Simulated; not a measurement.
Runs of the program on Be. The structure is cubic, space group Im-3m (No. 229). The conventional cell has a = 2.506 Å, b = 2.506 Å, c = 2.506 Å, α = 90.00°, β = 90.00°, γ = 90.00°. Around Be (site symmetry m-3m) lie 8 Be at 2.17 Å. This isn't the form of Be at room conditions, which is hcp.

| task | level | potentials or basis | spin | cell | cutoff (eV) | smearing | sphere radius (all atoms) | basis error allowed | other keys | pressure (GPa) | moment (μB) |
| --- | --- | --- | --- | --- | --- | --- | --- | --- | --- | --- | --- |
| band structure | r2SCAN+D3(BJ)+ATM | all-electron LAPW, scalar-relativistic | collinear, random start | cell strained at random at fixed volume | 162 | gaussian 0.1 eV | - | 0.001 eV/atom | - | -2.2 | 0.00 |
| projected density of states | BLYP+D3(BJ)+ATM | all-electron LAPW, scalar-relativistic | off | as given | 322 | methfessel-paxton 0.1 eV | 0.868 Å | 0.0005 eV/atom | hamiltonian.pseudopotentials.lapw.muffin_tin_radii = 0.868 | (a) | - |
| band structure | BLYP+D4 | all-electron LAPW, scalar-relativistic | collinear, ferromagnetic start | as given | 174 | fermi-dirac 0.025 eV | - | 0.0005 eV/atom | hamiltonian.pseudopotentials.lapw.basis_error = 0.0005 | -5.2 | 0.00 |
| density of states | PBEsol+D4 | all-electron PAW datasets made for the crystal | off | as given | 220 | gaussian 0.01 eV | - | - | - | -3.3 | - |

Alike in all rows: k mesh 15 × 15 × 15.

Estimate the missing entries.

(a) -15.1.

Caveats: pairwise dispersion overbinds metals, which lowers pressure and volume; the starting moments weren't kept (some runs); so large a pressure means that the cell lies far from this level's equilibrium, or that cutoff or potentials fall short (some runs); the program warned that the printed levels may be off, so bands, gaps and densities of states are rough (some runs).

The runs don't all hold the same shells in valence.

Run times: 4 timed runs behind this took 1.3 to 50 s of wall time each, on one thread of Intel Xeon 6975P-C (Granite Rapids). Of these: BLYP+D4 band structure, 4 s. Launch command: `dft run input.yaml --threads 1 --pin off --max-ram 2560MiB --backend cpu --events-out ev --progress --plain --runs-dir out`. The hosts were shared, so the times are rough. The program was a development build.
